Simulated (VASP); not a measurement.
A run of VASP 6.6.1 is set up as follows.

Contents of INCAR:

```
SYSTEM = BeTe
PREC = Accurate
ENCUT = 520
EDIFF = 1E-6
ISMEAR = -1
SIGMA = 0.02
LREAL = .FALSE.
LASPH = .TRUE.
NELM = 100
ALGO = Fast
ISIF = 2
LWAVE = .FALSE.
LCHARG = .FALSE.
NBANDS = 16
```

KPOINTS

```
regular mesh
0
G
  6 6 3
  0 0 0
```

The input POSCAR:

```
BeTe
1.0
    3.9966380000      0.0000000000      0.0000000000
   -1.9983190000      3.4611900000      0.0000000000
    0.0000000000      0.0000000000      6.5867710000
Be Te
2 2
Direct
    0.6666666667      0.3333333333      0.5004330000
    0.3333333333      0.6666666667      0.0004330000
    0.6666666667      0.3333333333      0.8745680000
    0.3333333333      0.6666666667      0.3745680000
```

Potentials or basis: VASP PAW LDA potentials, release 64 (Be, Te).

Run with:

```bash
$ cat potpaw_LDA.64/Be/POTCAR potpaw_LDA.64/Te/POTCAR > POTCAR
$ mpirun -np 1 vasp_std > vasp.out
```

Q: What does it give for the band gap on the k mesh?

A: 2.17 eV, indirect (least direct gap 2.68 eV).

Q: What does it give for the pressure?

A: -3.3 GPa.

Q: Estimate the largest force.

A: 0.007 eV/Å.

Forces on the atoms (eV/Å):
```
Be   0.000  0.000  0.007
Be   0.000  0.000  0.007
Te   0.000  0.000 -0.007
Te   0.000  0.000 -0.007
```

Caveat: spin-orbit coupling is left out, which moves the levels of the heavy elements; an odd mesh through Γ misses points on the zone boundary, where band edges often lie.

Cost: the LDA single point behind this (4 atoms in its input) took 12 s (wall time) on one MPI rank of Intel Xeon 6975P-C (Granite Rapids). The host was shared, so the time is rough.
